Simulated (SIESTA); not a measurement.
Runs of SIESTA 5.4.2 on ThP. The structure is cubic, space group Fm-3m (No. 225). The conventional cell has a = 5.824 Å, b = 5.824 Å, c = 5.824 Å, α = 90.00°, β = 90.00°, γ = 90.00°. Th (site symmetry m-3m) has 6 P at 2.91 Å as nearest neighbours. P (site symmetry m-3m) has 6 Th at 2.91 Å as nearest neighbours. 

| task | level | potentials or basis | cell | k mesh | optimiser | force tolerance | stress tolerance (GPa) | displacement | grid cutoff | energy shift | gap on the mesh (eV) | pressure (GPa) | relaxed volume (Å³/atom) | largest force (eV/Å) |
| --- | --- | --- | --- | --- | --- | --- | --- | --- | --- | --- | --- | --- | --- | --- |
| relaxation of cell and atoms | PBE | SPMS 1.0 with unnamed-code NC actinides (PBE files) or PseudoDojo by element, DZP (energy shift 0.003 Ry; two zetas on semicore shells) | relaxed | 6 × 6 × 6 | Broyden | 0.01 eV/Å | - | - | 800 Ry | 0.003 Ry | none | 0.0 | 26.62 | - |
| single point | PBE | PseudoDojo 0.4 standard with unnamed-code NC actinides (PBE files), DZP (energy shift 0.003 Ry; two zetas on semicore shells) | as given | 8 × 8 × 8 | - | - | - | - | 800 Ry | 0.003 Ry | none | 7.7 | - | - |
| relaxation of cell and atoms | optB88-vdW | SG15 1.2 with unnamed-code NC actinides (PBE files) or PseudoDojo by element, DZP (energy shift 0.003 Ry; two zetas on semicore shells) | relaxed | 6 × 6 × 6 | Broyden | 0.01 eV/Å | 0.05 | - | 1200 Ry | 0.003 Ry | none | 0.0 | (a) | - |
| relaxation of the atoms | PBE | unnamed-code NC with unnamed-code NC actinides (PBE files), SZ (energy shift 0.01 Ry; radii capped at 9.5 bohr) | atoms relaxed from: atoms moved at random, drawn with an rms of 0.15 Å | 8 × 8 × 8 | - | 0.01 eV/Å | - | - | 800 Ry | 0.01 Ry | none | 17.5 | - | - |
| relaxation of the atoms | PBE | unnamed-code NC with unnamed-code NC actinides (PBE files), SZ (energy shift 0.01 Ry; radii capped at 9.5 bohr) | atoms relaxed from: atoms moved at random, drawn with an rms of 0.15 Å | 8 × 8 × 8 | CG | 0.01 eV/Å | - | - | 800 Ry | 0.01 Ry | none | 17.5 | - | 0.01 |
| relaxation of cell and atoms | PBE | PseudoDojo 0.5 standard with unnamed-code NC actinides (PBE files), DZP (energy shift 0.003 Ry; two zetas on semicore shells) | relaxed | 6 × 6 × 6 | Broyden | 0.01 eV/Å | - | - | 800 Ry | 0.003 Ry | none | 0.0 | 26.62 | - |
| relaxation of cell and atoms | PBE | SG15 1.2 with unnamed-code NC actinides (PBE files) or PseudoDojo by element, DZP (energy shift 0.003 Ry; two zetas on semicore shells) | relaxed | 6 × 6 × 6 | Broyden | 0.01 eV/Å | - | - | 800 Ry | 0.003 Ry | none | 0.0 | 26.64 | - |
| relaxation of cell and atoms | PBE | PseudoDojo 0.4 standard with unnamed-code NC actinides (PBE files), DZP (energy shift 0.003 Ry; two zetas on semicore shells) | relaxed | 6 × 6 × 6 | Broyden | 0.01 eV/Å | - | - | 800 Ry | 0.003 Ry | none | 0.0 | 26.62 | - |
| single point | PBE | PseudoDojo 0.4 standard with unnamed-code NC actinides (PBE files), DZP (energy shift 0.003 Ry; two zetas on semicore shells) | atoms moved at random, drawn with an rms of 0.05 Å | 8 × 8 × 8 | - | - | - | - | 800 Ry | 0.003 Ry | none | 7.9 | - | 0.69 |
| relaxation of cell and atoms | PBE | unnamed-code NC with unnamed-code NC actinides (PBE files), DZP (energy shift 0.003 Ry; two zetas on semicore shells) | relaxed | 6 × 6 × 6 | Broyden | 0.01 eV/Å | - | - | 800 Ry | 0.003 Ry | none | 0.0 | 26.64 | - |

Alike in all rows: no spin polarisation; smearing fermi-dirac 0.05 eV.

**Question.** Fill in the values left out.

**Answer.** (a) 26.69.

Caveats: short orbitals over semicore shells can move pressures by several GPa; the valence orbitals were made in a potential fitted to the semicore shell under them, which widens gaps by tenths of an eV or more; spin-orbit coupling is left out, which moves the levels of the heavy elements; the basis of atomic orbitals isn't converged, which shifts pressures, moduli and gaps; the basis has no polarisation orbitals (some runs); the potentials were made for another functional, which shifts forces and pressure (some runs).

A k mesh can miss the band edges, and the runs leave out spin-orbit coupling on Th.

A gap of «none» marks a metal or a gap under the smearing width.

Time and hardware: 10 timed runs behind this (inputs of 2 atoms) took 65 s to 9.2 min of wall time each (median 4.2 min), on one thread of Arm Neoverse V2. Of these: PBE single point (2 runs), 65 to 71 s each; PBE relaxation, 89 s; PBE cell relaxation (5 runs), 4.2 min each; optB88-vdW cell relaxation, 9.2 min. Launch command of the longest: `siesta ThP.fdf > ThP.out 2>&1`. The times give a sense of scale, and aren't a controlled comparison. The hosts were shared with other jobs, which can slow a run.
